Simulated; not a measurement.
What a change of settings does to a run on Cd

The cell is COD entry 9008490, as deposited and not checked against the literature; nothing was relaxed.

First run: DFT, r2SCAN, all-electron LAPW, scalar-relativistic.

Command: `dft run input.yaml --threads 1 --pin off --max-ram 2048MiB --backend cpu --events-out ev --progress --plain --runs-dir out` The run took 23 s on 1 thread of AMD EPYC 7R43 64-Core Processor (Zen 3) (shared host), peak memory 0.56 GiB.

```yaml
crystal:
  lattice:
    - [2.9788725081, 0.0, 0.0]
    - [-1.489436254, 2.5797792666, 0.0]
    - [0.0, 0.0, 5.61765]
  atoms:
    - { symbol: Cd, position: [0.3333333333, 0.6666666667, 0.25] }
    - { symbol: Cd, position: [0.6666666667, 0.3333333333, 0.75] }
kpoints:
  mp_grid: { grid: [16, 16, 7] }
  band_path:
    path:
      - [0.0, 0.0, 0.0]
      - [0.5, 0.0, 0.0]
      - [0.3333333333, 0.3333333333, 0.0]
      - [0.0, 0.0, 0.0]
      - [0.0, 0.0, 0.5]
      - [0.5, 0.0, 0.5]
      - [0.3333333333, 0.3333333333, 0.5]
      - [0.0, 0.0, 0.5]
      - [0.5, 0.0, 0.5]
    npoints: 5
scf:
  occupations: { method: fermi_dirac, width: 0.05 }
hamiltonian:
  xc: r2scan
  pseudopotentials: { kind: all_electron, lapw: { basis_error: 0.001 } }
output:
  forces: true
  stress: true
  eigenvalues: true
```

Result: converged; pressure 0.53 GPa; no gap on the k mesh; 8 SCF iterations.

The input is then changed:

```diff
@@ -8,5 +8,5 @@
     - { symbol: Cd, position: [0.6666666667, 0.3333333333, 0.75] }
 kpoints:
-  mp_grid: { grid: [16, 16, 7] }
+  mp_grid: { grid: [16, 16, 7], shift: [0.5, 0.5, 0.5] }
   band_path:
     path:
@@ -22,5 +22,5 @@
     npoints: 5
 scf:
-  occupations: { method: fermi_dirac, width: 0.05 }
+  occupations: { method: cold, width: 0.025 }
 hamiltonian:
   xc: r2scan
```

Problem. Predict the outcome of the changed run.

Solution. It converged; energy at zero smearing +3.8 meV/atom from the first run; pressure 0.55 GPa; no gap on the k mesh; 8 SCF iterations.
